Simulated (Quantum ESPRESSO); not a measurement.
# CrClO (Pmmn) in Quantum ESPRESSO: further runs

The runs below take CrClO through single point, equation of state, with LDA.

Everything below comes from runs of Quantum ESPRESSO 7.5. Logs are shortened: lines on timing, memory, paths and dates and some standing lists are left out, and cuts for length are marked.

### Step 1. The crystal as given

It takes space group Pmmn (No. 59, orthorhombic). Conventional cell: a = 3.190 Å, b = 3.867 Å, c = 7.952 Å, α = 90.00°, β = 90.00°, γ = 90.00°. Cr (site symmetry mm2) is surrounded by 4 O at 1.98 to 2.03 Å. Around Cl (site symmetry mm2) lie 2 Cr at 2.32 Å. O (site symmetry mm2) is surrounded by 4 Cr at 1.98 to 2.03 Å.

The cell is a database's computed one.

### Step 2. Single point, LDA, collinear spin, ferromagnetic start, 15.37 Å³/atom

pw.in

```
&CONTROL
  calculation = 'scf'
  prefix = 'pwscf'
  outdir = './tmp'
  pseudo_dir = './pseudo'
  tprnfor = .true.
  tstress = .true.
  disk_io = 'nowf'
/
&SYSTEM
  ibrav = 0
  nat = 6
  ntyp = 3
  ecutwfc = 45
  ecutrho = 360
  nbnd = 40
  occupations = 'smearing'
  smearing = 'fd'
  degauss = 0.00367493
  nspin = 2
  starting_magnetization(1) = 0.2143
  starting_magnetization(2) = 0
  starting_magnetization(3) = 0
/
&ELECTRONS
  conv_thr = 1.2d-09
  electron_maxstep = 120
  mixing_beta = 0.3
/
ATOMIC_SPECIES
Cr    51.9961 cr_lda_v1.5.uspp.F.UPF
Cl    35.4500 cl_lda_v1.4.uspp.F.UPF
O     15.9990 o_lda_v1.2.uspp.F.UPF
CELL_PARAMETERS angstrom
   3.1249537631    0.0000000000    0.0000000000
   0.0000000000    3.7876289935    0.0000000000
   0.0000000000    0.0000000000    7.7901197771
ATOMIC_POSITIONS crystal
Cr     0.5000000000    0.5000000000    0.8939596800
Cr     0.0000000000    0.0000000000    0.1060403200
Cl     0.5000000000    0.0000000000    0.3185780600
Cl     0.0000000000    0.5000000000    0.6814219400
O      0.0000000000    0.5000000000    0.0521821000
O      0.5000000000    0.0000000000    0.9478179000
K_POINTS automatic
6 5 3 0 0 0
```

Potentials or basis: GBRV 1.5 LDA.

On the command line:

```
> OMP_NUM_THREADS=1 mpirun -n 2 pw.x -nk 2 -in pw.in > pw.out
```

pw.out:

```text
This program is part of the open-source Quantum ESPRESSO suite
     for quantum simulation of materials; please cite
         "P. Giannozzi et al., J. Phys.:Condens. Matter 21 395502 (2009);
         "P. Giannozzi et al., J. Phys.:Condens. Matter 29 465901 (2017);
         "P. Giannozzi et al., J. Chem. Phys. 152 154105 (2020);
     in publications or presentations arising from this work. More details at

     Message from routine setup:
     using ibrav=0 with symmetry is DISCOURAGED, use correct ibrav instead

     K-points division:     npool     =       2
     Subspace diagonalization in iterative solution of the eigenvalue problem:
     a serial algorithm will be used

     G-vector sticks info
     --------------------
     sticks:   dense  smooth     PW     G-vecs:    dense   smooth      PW
     Sum        1205     607    181                71765    25369    4167

     Using Slab Decomposition

     bravais-lattice index     =            0
     lattice parameter (alat)  =       5.9053  a.u.
     unit-cell volume          =     622.2312 (a.u.)^3
     number of atoms/cell      =            6
     number of atomic types    =            3
     number of electrons       =        54.00
     number of Kohn-Sham states=           40
     kinetic-energy cutoff     =      45.0000  Ry
     charge density cutoff     =     360.0000  Ry
     scf convergence threshold =      1.2E-09
     mixing beta               =       0.3000
     number of iterations used =            8  plain     mixing
     Exchange-correlation= SLA  PZ   NOGX NOGC
                           (   1   1   0   0   0   0   0)

     celldm(1)=   5.905307  celldm(2)=   0.000000  celldm(3)=   0.000000
     celldm(4)=   0.000000  celldm(5)=   0.000000  celldm(6)=   0.000000

     crystal axes: (cart. coord. in units of alat)
               a(1) = (   1.000000   0.000000   0.000000 )
               a(2) = (   0.000000   1.212059   0.000000 )
               a(3) = (   0.000000   0.000000   2.492875 )

     reciprocal axes: (cart. coord. in units 2 pi/alat)
               b(1) = (  1.000000  0.000000  0.000000 )
               b(2) = (  0.000000  0.825042  0.000000 )
               b(3) = (  0.000000  0.000000  0.401143 )

     PseudoPot. # 1 for Cr read from file:
     cr_lda_v1.5.uspp.F.UPF
     Pseudo is Ultrasoft + core correction, Zval = 14.0
     Generated by new atomic code, or converted to UPF format
     Using radial grid of  857 points,  6 beta functions with:
                l(1) =   0
                l(2) =   0
                l(3) =   1
                l(4) =   1
                l(5) =   2
                l(6) =   2
     Q(r) pseudized with  8 coefficients,  rinner =    0.950   0.950   0.950
                                                       0.950   0.950

     PseudoPot. # 2 for Cl read from file:
     cl_lda_v1.4.uspp.F.UPF
     Pseudo is Ultrasoft + core correction, Zval =  7.0
     Generated by new atomic code, or converted to UPF format
     Using radial grid of  909 points,  6 beta functions with:
                l(1) =   0
                l(2) =   0
                l(3) =   1
                l(4) =   1
                l(5) =   2
                l(6) =   2
     Q(r) pseudized with  8 coefficients,  rinner =    1.300   1.300   1.300
                                                       1.300   1.300

     PseudoPot. # 3 for O  read from file:
     o_lda_v1.2.uspp.F.UPF
     Pseudo is Ultrasoft + core correction, Zval =  6.0
     Generated by new atomic code, or converted to UPF format
     Using radial grid of  737 points,  5 beta functions with:
                l(1) =   0
                l(2) =   0
                l(3) =   1
                l(4) =   1
                l(5) =   2
     Q(r) pseudized with  8 coefficients,  rinner =    0.900   0.900   0.900
                                                       0.900   0.900

     atomic species   valence    mass     pseudopotential
     Cr               14.00    51.99610     Cr( 1.00)
     Cl                7.00    35.45000     Cl( 1.00)
     O                 6.00    15.99900     O ( 1.00)

     Starting magnetic structure
     atomic species   magnetization
     Cr              0.214
     Cl              0.000
     O               0.000

      8 Sym. Ops., with inversion, found ( 4 have fractional translation)

   Cartesian axes

     site n.     atom                  positions (alat units)
         1        Cr     tau(   1) = (   0.5000000   0.6060296   2.2285299  )
         2        Cr     tau(   2) = (   0.0000000   0.0000000   0.2643453  )
         3        Cl     tau(   3) = (   0.5000000   0.0000000   0.7941753  )
         4        Cl     tau(   4) = (   0.0000000   0.6060296   1.6986999  )
         5        O      tau(   5) = (   0.0000000   0.6060296   0.1300835  )
         6        O      tau(   6) = (   0.5000000   0.0000000   2.3627917  )

     number of k points=    24  Fermi-Dirac smearing, width (Ry)=  0.0037
[... 59 lines left out ...]

     Magnetic moment per site  (integrated on atomic sphere of radius R)
     atom   1 (R=0.256)  charge= 10.8235  magn=  2.3335
     atom   2 (R=0.256)  charge= 10.8235  magn=  2.3335
     atom   3 (R=0.301)  charge=  4.8995  magn=  0.0302
     atom   4 (R=0.301)  charge=  4.8995  magn=  0.0302
     atom   5 (R=0.256)  charge=  5.3849  magn=  0.0288
     atom   6 (R=0.256)  charge=  5.3849  magn=  0.0288

     End of self-consistent calculation

 ------ SPIN UP ------------

          k = 0.0000 0.0000 0.0000 (  3173 PWs)   bands (ev):

   -65.0566 -65.0327 -36.7848 -36.7713 -36.7534 -36.6992 -36.6972 -36.6933
   -12.6876 -11.2510  -8.3998  -8.3252   0.1952   0.5922   1.1738   1.1950
     2.6075   3.0597   3.9626   4.0472   4.0967   4.3576   4.4843   5.1431
     5.7190   6.2189   6.5292   6.6886   7.3950   7.7685   8.5645   8.9890
     9.3429   9.3463  12.1583  13.6109  15.5620  15.7761  16.5665  17.5577

          k = 0.0000 0.0000 0.1337 (  3182 PWs)   bands (ev):

   -65.0566 -65.0327 -36.7848 -36.7713 -36.7534 -36.6992 -36.6972 -36.6933
   -12.6868 -11.2510  -8.5038  -8.2170   0.1952   0.4322   1.1746   1.3402
     2.5971   3.3705   3.8878   4.0539   4.0976   4.1773   4.4213   5.0798
     5.7190   6.2342   6.5411   6.6885   7.3047   7.8498   8.4952   9.0637
     9.2722   9.4320  12.7065  13.5191  15.0180  15.6396  16.4117  17.2237

          k = 0.0000 0.1650 0.0000 (  3179 PWs)   bands (ev):
[... 161 lines left out ...]
   -65.0387 -65.0387 -36.8431 -36.8431 -36.7232 -36.7232 -36.7083 -36.7083
   -11.4346 -11.4346  -7.6948  -7.6948  -0.4778  -0.4778   1.4996   1.4996
     1.8588   1.8588   2.6684   2.6684   3.1233   3.1233   4.2183   4.2183
     6.5772   6.5772   6.8052   6.8052   7.2899   7.2899   9.2438   9.2438
     9.9974   9.9974  13.8026  13.8026  15.2855  15.2855  17.3264  17.3264

          k =-0.5000 0.3300 0.1337 (  3156 PWs)   bands (ev):

   -65.0387 -65.0387 -36.8431 -36.8431 -36.7232 -36.7232 -36.7083 -36.7083
   -11.4346 -11.4346  -7.6949  -7.6949  -0.4728  -0.4728   1.5051   1.5051
     1.8538   1.8538   2.6335   2.6335   3.1092   3.1092   4.2894   4.2894
     6.5657   6.5657   6.8147   6.8147   7.2572   7.2572   9.2111   9.2111
    10.0030  10.0030  14.1161  14.1161  15.1280  15.1280  17.1254  17.1255

 ------ SPIN DOWN ----------

          k = 0.0000 0.0000 0.0000 (  3173 PWs)   bands (ev):

   -62.1138 -62.0865 -33.9491 -33.9349 -33.9200 -33.8718 -33.8421 -33.8308
   -12.4888 -11.1068  -8.3086  -8.2255   0.7154   1.0907   1.6871   1.7019
     3.1690   3.2203   4.2234   4.2781   4.5653   4.6362   4.7336   5.2621
     8.2976   8.5066   8.7207   9.5027   9.7254   9.9862  10.4647  10.7105
    10.7977  10.8928  12.4220  13.8308  15.9694  16.1906  16.9618  17.7896

          k = 0.0000 0.0000 0.1337 (  3182 PWs)   bands (ev):

   -62.1138 -62.0865 -33.9491 -33.9349 -33.9200 -33.8718 -33.8421 -33.8308
   -12.4879 -11.1068  -8.4076  -8.1226   0.7156   0.8937   1.6878   1.8941
     3.1567   3.5502   4.1325   4.3114   4.3838   4.5561   4.7109   5.1927
     8.2977   8.5311   8.7235   9.5025   9.6547  10.0496  10.4418  10.8029
    10.8044  10.8996  12.9088  13.6902  15.4233  16.0374  16.8420  17.6282

          k = 0.0000 0.1650 0.0000 (  3179 PWs)   bands (ev):
[... 161 lines left out ...]
   -62.0932 -62.0932 -34.0407 -34.0407 -33.8737 -33.8737 -33.8524 -33.8524
   -11.2584 -11.2584  -7.6067  -7.6067   0.0005   0.0005   2.0133   2.0133
     2.1686   2.1686   3.0318   3.0318   3.5343   3.5343   4.3915   4.3915
     8.9700   8.9700   9.4160   9.4160   9.7871   9.7871  10.9277  10.9277
    11.5838  11.5838  14.1839  14.1839  15.6527  15.6527  17.8178  17.8178

          k =-0.5000 0.3300 0.1337 (  3156 PWs)   bands (ev):

   -62.0932 -62.0932 -34.0407 -34.0407 -33.8737 -33.8737 -33.8524 -33.8524
   -11.2584 -11.2584  -7.6068  -7.6068   0.0067   0.0067   2.0079   2.0079
     2.1764   2.1764   2.9981   2.9981   3.5117   3.5117   4.4533   4.4533
     8.9532   8.9532   9.4263   9.4263   9.7483   9.7483  10.9089  10.9089
    11.5898  11.5898  14.4910  14.4910  15.5708  15.5708  17.5192  17.5193

     the Fermi energy is     8.0466 ev

!    total energy              =    -482.49115797 Ry
     estimated scf accuracy    <          7.7E-10 Ry
     smearing contrib. (-TS)   =      -0.00002345 Ry
     internal energy E=F+TS    =    -482.49113452 Ry

     The total energy is F=E-TS. E is the sum of the following terms:
     one-electron contribution =    -488.33812913 Ry
     hartree contribution      =     263.88170360 Ry
     xc contribution           =     -77.81605586 Ry
     ewald contribution        =    -180.21865314 Ry

     total magnetization       =     6.00 Bohr mag/cell
     absolute magnetization    =     6.09 Bohr mag/cell

     convergence has been achieved in  13 iterations

     negative rho (up, down):  1.402E-02 1.982E-02

     Forces acting on atoms (cartesian axes, Ry/au):

     atom    1 type  1   force =     0.00000000    0.00000000   -0.00396730
     atom    2 type  1   force =     0.00000000    0.00000000    0.00396730
     atom    3 type  2   force =     0.00000000    0.00000000    0.00787150
     atom    4 type  2   force =     0.00000000    0.00000000   -0.00787150
     atom    5 type  3   force =     0.00000000    0.00000000    0.00236167
     atom    6 type  3   force =     0.00000000    0.00000000   -0.00236167

     Total force =     0.012906     Total SCF correction =     0.000055

     Computing stress (Cartesian axis) and pressure

     negative rho (up, down):  1.402E-02 1.982E-02
          total   stress  (Ry/bohr**3)                   (kbar)     P=        8.81
   0.00006172   0.00000000   0.00000000            9.08        0.00        0.00
   0.00000000   0.00004570   0.00000000            0.00        6.72        0.00
   0.00000000   0.00000000   0.00007217            0.00        0.00       10.62

=------------------------------------------------------------------------------=
   JOB DONE.
=------------------------------------------------------------------------------=
```

It took 63 s on 2 MPI ranks of Arm Neoverse V2, shared host; peak memory 0.5 GiB.

Results:

| Property | Result |
| --- | --- |
| Free energy | -6564.6266 eV |
| Pressure | 0.9 GPa |
| Largest force | 0.202 eV/Å |
| Band gap on the k mesh | 0.45 eV, direct |
| Net moment | 6.00 μB per cell |
| Absolute moment | 6.09 μB per cell |
| Site moments | Cr +2.33; Cl +0.03; O +0.03 μB |
| Valence electrons inside the program's atomic spheres | Cr 10.82; Cl 4.90; O 5.38 |

Caveat: an odd mesh through Γ misses points on the zone boundary, where band edges often lie; only a ferromagnetic start was run, and an antiferromagnetic order may lie lower in energy.

(Part 1 of 2 ends here.)
